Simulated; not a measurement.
## 115In fingerprints of the forms of InBiO3

All values are calculated (DFT, PBE, plane waves and PAW, scalar-relativistic, 420 eV cutoff), not measured. Q(115In) = 772.0 mb, I = 9/2. The cells come from the COD and the Materials Project (computed, not necessarily observed phases), with the atoms as given or relaxed (PBE, cell held). Calculated pressures reach 2 GPa in size in them. Spin–orbit coupling is left out, which moves gradients at and beside heavy atoms (Bi) by some per cent and at some sites by far more.

(1) A calculated 115In parameter set reads: |C_Q| = 75.9 MHz, η = 0.58. Which structure does it belong to?
A.
InBiO3
Space group Pnma (No. 62); a = 5.9546, b = 8.3864, c = 5.6018 Å.

| site | Wyckoff | site symmetry | x | y | z |
| --- | --- | --- | --- | --- | --- |
| In | 4b | -1 | 0.0000 | 0.0000 | 0.5000 |
| Bi | 4c | .m. | 0.0437 | 0.7500 | 0.9864 |
| O9 | 8d | 1 | 0.1854 | 0.4396 | 0.1736 |
| O17 | 4c | .m. | 0.9537 | 0.7500 | 0.3697 |
B.
InBiO3
Space group Pna2_1 (No. 33); a = 6.0548, b = 5.7105, c = 8.4185 Å.

```
site  Wyckoff  site symmetry       x       y       z
  In       4a              1  0.5006  0.9995  0.4848
  Bi       4a              1  0.9388  0.9983  0.2070
  O9       4a              1  0.7929  0.8022  0.5651
 O10       4a              1  0.4491  0.1163  0.7424
 O12       4a              1  0.1619  0.1592  0.4711
```

Answers

(1) A. InBiO3 in Pnma gives |C_Q| = 75.9 MHz, η = 0.58; there In has 6 O at 2.17–2.24 Å. InBiO3 in Pna2_1 gives |C_Q| = 53.1 MHz, η = 0.39; there In has 6 O at 2.17–2.29 Å.

Time and hardware: of two timed runs behind this (inputs of 20 atoms), the shorter took 38 s of wall time and the longer 3.7 min, on one thread of Arm Neoverse V1 or Intel Xeon Platinum 8559C (Emerald Rapids). Launch command of the longer: `dft run input.yaml --threads 1 --pin off --max-ram 3072MiB --backend cpu --events-out ev --progress --plain --runs-dir out`. The hosts were shared with other jobs. The program was a development build.
